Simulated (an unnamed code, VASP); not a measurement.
**One calculation of SiO2, two programs**

```
CELL_PARAMETERS angstrom
4.91901 0.00000 0.00000
-2.45951 4.25999 0.00000
0.00000 0.00000 5.42453
ATOMIC_POSITIONS crystal
Si 0.53347 0.53347 0.00000
Si 0.00000 0.46653 0.66667
Si 0.46653 0.00000 0.33333
O 0.27329 0.41030 0.78030
O 0.58970 0.86298 0.11364
O 0.13702 0.72671 0.44697
O 0.41030 0.27329 0.21970
O 0.72671 0.13702 0.55303
O 0.86298 0.58970 0.88636
```

The cell comes from a database or a generator and needn't be the stable form of this composition.

Alike in both runs: functional PBE; dispersion D3(BJ); k mesh 6 × 6 × 4; occupations gaussian, width 0.02 eV; no spin polarisation.

The unnamed code relaxed the structure, and its values are those at the end. VASP's run is a single point on that final structure, the one shown.

|  | VASP | unnamed code |
| --- | --- | --- |
| version | VASP 6.6.1 | unnamed code |
| potentials or method | VASP PAW PBE potentials, release 64 (Si, O) | scalar-relativistic, plane waves, PAW |
| plane-wave cutoff (eV) | 520 | 420 |
| valence electrons in the cell | 48 | 48 |

VASP gave:

| Item | Value |
| --- | --- |
| gap on the k mesh at the Fermi level (eV) | 5.83 |
| least direct gap on the mesh (eV) | 6.11 |
| pressure (GPa) | 0.1 |
| rms of the force components (eV/Å) | 0.006 |

Which values does the unnamed code return?

gap on the k mesh at the Fermi level (eV): 5.83; least direct gap on the mesh (eV): 6.11; pressure (GPa): 0.0; rms of the force components (eV/Å): 0.001.

With one functional, cell and mesh, what is left measures potentials, basis and numerics.

A k mesh can miss the band edges.

Cost of the runs:

|  | unnamed code | VASP |
| --- | --- | --- |
| wall time | 52 s | not given |
| run on | 1 thread | 1 core |
| processor | Arm Neoverse V2 | Intel Xeon Platinum 8259CL (Skylake/Cascade Lake) |
| launch command | `dft run input.yaml --threads 1 --pin off --max-ram 2560MiB --backend cpu --events-out ev --progress --plain --runs-dir out` | `mpirun -np 1 vasp_std > vasp.out` |

Each run was timed once on a host shared with other jobs, which can slow it. The unnamed code's time covers its whole relaxation, of 7 steps. The unnamed code was a development build. These times show the scale of the cost.
